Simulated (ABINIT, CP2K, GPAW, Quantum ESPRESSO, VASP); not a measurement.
# Zr: 5 runs at one level of theory

```xyz
5
Lattice="3.1891 0.0000 0.0000 0.0000 3.1891 0.0000 0.0000 0.0000 24.0200" Properties=species:S:1:pos:R:3 pbc="T T T"
Zr    1.5945    1.5945    7.5000
Zr    0.0000    0.0000    9.7550
Zr    1.5945    1.5945   12.0100
Zr    0.0000    0.0000   14.2650
Zr    1.5945    1.5945   16.5200
```

Alike in all runs: functional PBE; k mesh 8 × 8 × 1; occupations fermi-dirac, width 0.05 eV; no spin polarisation; no spin-orbit coupling.

```tsv
program and potentials	plane-wave cutoff (eV)	notes	band gap (eV)	largest force (eV/Å)
VASP, PBE PAW files Zr_sv, 520 eV	520	-	no gap	0.759
Quantum ESPRESSO, PseudoDojo 0.4.1 SR PBE standard	898	-	no gap	0.759
CP2K, POTENTIAL_UZH Zr GTH-PBE-q12; TZVP-MOLOPT-PBE-GTH basis	-	atomic basis	no gap	0.733
GPAW, GPAW PAW data sets (gpaw-data 1.2.1)	450	-	no gap	0.763
ABINIT, JTH PAW PBE v2.0	463	-	no gap	0.759
```

Force on atom 2 (Zr), eV/Å:

```csv
program and potentials,x,y,z
"VASP, PBE PAW files Zr_sv, 520 eV",0.000,0.000,-0.759
"Quantum ESPRESSO, PseudoDojo 0.4.1 SR PBE standard",0.000,0.000,-0.759
"CP2K, POTENTIAL_UZH Zr GTH-PBE-q12; TZVP-MOLOPT-PBE-GTH basis",0.000,0.000,-0.733
"GPAW, GPAW PAW data sets (gpaw-data 1.2.1)",0.000,0.000,-0.763
"ABINIT, JTH PAW PBE v2.0",0.000,0.000,-0.759
```

None finds a gap. The atoms of the given cell lie far from their minimum at this level. Rows in atomic bases carry the error of their basis and grid, which can be large.

Differences between rows come from potentials, basis sets and numerical settings, since the functional is the same but for its coding. Runs on potential files found faulty are left out.

The geometry is an unrelaxed slab of face-centred cubic zirconium cut along its square face, and the force on atom 2 shows how that truncation disturbs the metal. This subsurface atom is pulled towards the adjacent outer layer, with no lateral component, and its force equals the largest in the cell in every run. The likely reason is that surface atoms, having lost neighbours, strengthen their remaining back-bonds through the partly filled d states, which favours a shorter outermost interlayer spacing. The direction is common to all rows and the magnitude nearly so, with CP2K slightly lower at 0.733 eV/Å, so the inward-contraction tendency does not hinge on one choice of potential.

The missing gap is what a group 4 metal with a partly filled d band should show, and a slab this thin remains metallic. Bulk zirconium is hexagonal close-packed under ambient conditions, and forces in a fixed cubic stacking say nothing about whether this film would keep that stacking or transform.

Wall time: Quantum ESPRESSO, 5.9 min on one thread. The hosts were shared with other jobs, which can slow a run. Quantum ESPRESSO was version 7.5.
